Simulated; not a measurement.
**AlFe3 under changes of volume**

One of the cells (12.033 Å³/atom); the others are scaled copies at fixed shape and fractional positions:

```xyz
4
Lattice="0.0000 2.8871 2.8871 2.8871 0.0000 2.8871 2.8871 2.8871 0.0000" Properties=species:S:1:pos:R:3 pbc="T T T"
Fe    4.3307    4.3307    4.3307
Fe    1.4436    1.4436    1.4436
Fe    2.8871    2.8871    2.8871
Al    0.0000    0.0000    0.0000
```

The cell comes from a database or a generator and needn't be the stable form of this composition.

```yaml
Program: an electronic-structure code
Functional: PBE
Potentials_or_basis: built-in PAW
Cutoff: "420 eV (not typed: the program's choice for these potentials)"
k_mesh: 8 × 8 × 8
Occupations: fermi-dirac, width 0.05 eV
Spin: collinear spin, ferromagnetic start
Starting_moments: "[3.0, 3.0, 3.0, 0.0] μB"
```

| volume (Å³/atom) | energy over the lowest point (meV/atom) | pressure (GPa) | moment (μB per cell) |
| --- | --- | --- | --- |
| 11.311 | 13.58 | 8.3 | 5.75 |
| 11.552 | 3.84 | 4.4 | 5.90 |
| 11.792 | 0.00 | 0.6 | 5.99 |
| 12.033 | ? | ? | ? |
| 12.274 | 8.45 | -5.8 | 6.14 |
| 12.514 | 19.43 | -8.3 | 6.25 |
| 12.755 | 33.81 | -10.3 | 6.42 |

Task: What does the run at 12.033 Å³/atom give?

Result: Energy over the lowest point 1.74 meV/atom; pressure -2.8 GPa; moment 6.06 μB per cell.

Worked out: A Birch-Murnaghan fit of order 3 (a polynomial in V^(-2/3)) to the other rows has its minimum at 11.83 Å³/atom with B0 = V·E''(V) = 175 GPa and B' = 5.4. It gives 1.89 meV/atom at 12.033 Å³/atom, against the run's 1.74, and -dE/dV = -2.9 GPa, against -2.8. A parabola through the other rows of the moment, of slope 0.424 μB per Å³/atom there, gives 6.06 μB, against the run's 6.06.

Energies are extrapolated to zero smearing.

Time and hardware: 7 timed runs behind this (PBE single point; inputs of 4 atoms) needed 7.7 to 9 s of wall time each (median 8.6 s), on one thread of Intel Xeon at 2.3 GHz. Launch command: `dft run input.yaml --threads 1 --pin off --max-ram 3584MiB --backend cpu --events-out ev --progress --plain --runs-dir out`. The hosts were shared with other jobs. The program was a development build.
